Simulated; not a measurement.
# TiSe2 (P-3m1): equation of state

Aim: energy against volume of TiSe2 in PBE, for its equilibrium volume and stiffness.

The COD entry that gives the cell may itself be a prediction, so a difference from it is no test against experiment.

Everything below comes from runs of the program. Logs are shortened: lines on timing, memory, paths and dates and some standing lists are left out, and cuts for length are marked.

## 1. The structure

The structure is trigonal, space group P-3m1 (No. 164). The conventional cell has a = 3.536 Å, b = 3.536 Å, c = 6.004 Å, α = 90.00°, β = 90.00°, γ = 120.00°. Se (site symmetry 3m) is surrounded by 3 Ti at 2.55 Å. Around Ti (site symmetry -3m) lie 6 Se at 2.55 Å.

## 2. Equation of state, PBE

Potentials or basis: all-electron LAPW, scalar-relativistic.

This step only gathers the single runs of the series.

What came out:

* Equilibrium volume: 22.05 Å³/atom
* Bulk modulus at fixed shape and positions: 79 GPa
* Pressure derivative of the bulk modulus: 4.2

Energy against volume, from the lowest point:
| volume (Å³/atom) | energy (meV/atom) |
| --- | --- |
| 20.371 | 36.50 |
| 20.804 | 19.41 |
| 21.237 | 7.97 |
| 21.671 | 1.67 |
| 22.104 | 0.00 |
| 22.538 | 2.49 |
| 22.971 | 8.76 |

Caveat: the cell was scaled at fixed shape and fractional positions, which overstates the stiffness of a crystal with free parameters, most of all of layers and chains; this functional lacks dispersion, which binds the layers, so the pressure and a relaxed spacing across them are unreliable.

Time and hardware: the PBE equation of state behind this (3 atoms in its input) took 1.9 min (wall time) on 2 threads of Intel Xeon Platinum 8259CL (Skylake/Cascade Lake). The host was shared, so the time is rough. The program was a development build.
